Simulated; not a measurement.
InTe:

```
Te In
1.0
     0.00000    3.08000    3.08000
     3.08000    0.00000    3.08000
     3.08000    3.08000    0.00000
Te In
1 1
Direct
  0.50000 0.50000 0.50000
  0.00000 0.00000 0.00000
```

```yaml
Program: an electronic-structure code
Task: relaxation of cell and atoms
Functional: BLYP
Potentials_or_basis: built-in PAW
Cutoff: "420 eV (not typed: the program's choice for these potentials)"
k_mesh: 8 × 8 × 8
Occupations: fermi-dirac, width 0.05 eV
Spin: no spin polarisation
```

At the start: volume 29.22 Å³/atom.

Task: Where does the relaxation end?

Result: It ends after 5 steps and the volume is 34.31 Å³/atom (+17.4 %); space group Fm-3m (No. 225, to 0.05 Å).

Step by step:
| step | energy change (eV) | largest force (eV/Å) | volume (Å³) |
| --- | --- | --- | --- |
| 1 | 0.0000 | 0.0000 | 58.44 |
| 2 | -0.1853 | 0.0000 | 67.41 |
| 3 | -0.1871 | 0.0000 | 68.29 |
| 4 | -0.1872 | 0.0000 | 68.63 |
| 5 | -0.1885 | 0.0000 | 68.63 |

Final structure:
```xyz
2
Lattice="0.0000 3.2496 3.2496 3.2496 0.0000 3.2496 3.2496 3.2496 0.0000" Properties=species:S:1:pos:R:3 pbc="T T T"
Te    3.2496    3.2496    3.2496
In    0.0000    0.0000    0.0000
```

Caveat: the volume moved by over 15 %; the plane-wave basis is chosen anew once the cell has moved, so the energies of steps on either side of that aren't comparable; the volume moved by +17 % from the deposited cell, more than functionals usually miss; the PAW data sets come from PBE, with cores solved anew for the run's functional, which leaves a small shift of forces and pressure.

Run time: the BLYP cell relaxation behind this (2 atoms in its input) took 4.3 s of wall time on 2 threads of Arm Neoverse V2, with a peak memory of 0.36 GiB. The command was `dft run input.yaml --threads 2 --pin off --max-ram 5120MiB --backend cpu --events-out ev --progress --plain --runs-dir out`. The host was shared with other jobs. The program was a development build.
